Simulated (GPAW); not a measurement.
Runs of GPAW 26.7.0 on Sn2Pt. It takes space group Fm-3m (No. 225, cubic). Conventional cell: a = 6.425 Å, b = 6.425 Å, c = 6.425 Å, α = 90.00°, β = 90.00°, γ = 90.00°. Around Pt (site symmetry m-3m) lie 8 Sn at 2.78 Å. Sn (site symmetry -43m) has 4 Pt at 2.78 Å as nearest neighbours. 

```tsv
level	potentials or basis	older calculator (legacy_gpaw)	gap on the mesh (eV)	pressure (GPa)
RPBE	the program's PAW data sets (release 1.2.1) made for this functional, pw	-	none	8.5
vdW-DF2	GPAW PAW data sets (gpaw-data 1.2.1), pw	-	none	-
PBE	GPAW PAW data sets (gpaw-data 1.2.1), pw	-	none	6.1
optB88-vdW	GPAW PAW data sets (gpaw-data 1.2.1), pw	yes	none	-
LDA	the program's PAW data sets (release 1.2.1) made for this functional, pw	-	none	-1.4
vdW-DF-cx	GPAW PAW data sets (gpaw-data 1.2.1), pw	-	none	-
r2SCAN	GPAW PAW data sets (gpaw-data 1.2.1), pw	-	none	3.4
revPBE	the program's PAW data sets (release 1.2.1) made for this functional, pw	-	none	(a)
SCAN	GPAW PAW data sets (gpaw-data 1.2.1), pw	-	none	(b)
```

Alike in all rows: task single point; no spin polarisation; cell as given; k mesh 7 × 7 × 7; cutoff (eV) 600; smearing fermi-dirac 0.05 eV.

Question: Fill in the values left out.

Answer: (a) 7.8; (b) -0.4.

Caveats: the PAW data sets were made with another functional, which shifts forces and pressure a little (some runs).

A k mesh can miss the band edges, and the runs leave out spin-orbit coupling on Pt, Sn.

A gap of «none» marks a metal or a gap under the smearing width.

Time and hardware: 9 timed runs behind this (inputs of 3 atoms) took 19 to 70 s of wall time each (median 20 s), on one thread of AMD EPYC 9R45 (Zen 5). Of these: vdW-DF-cx single point, 19 s; LDA single point, 20 s; revPBE single point, 20 s; optB88-vdW single point, 20 s; vdW-DF2 single point, 21 s; SCAN single point, 70 s. Each time covers all that its run computed. The hosts were shared, so the times are rough.
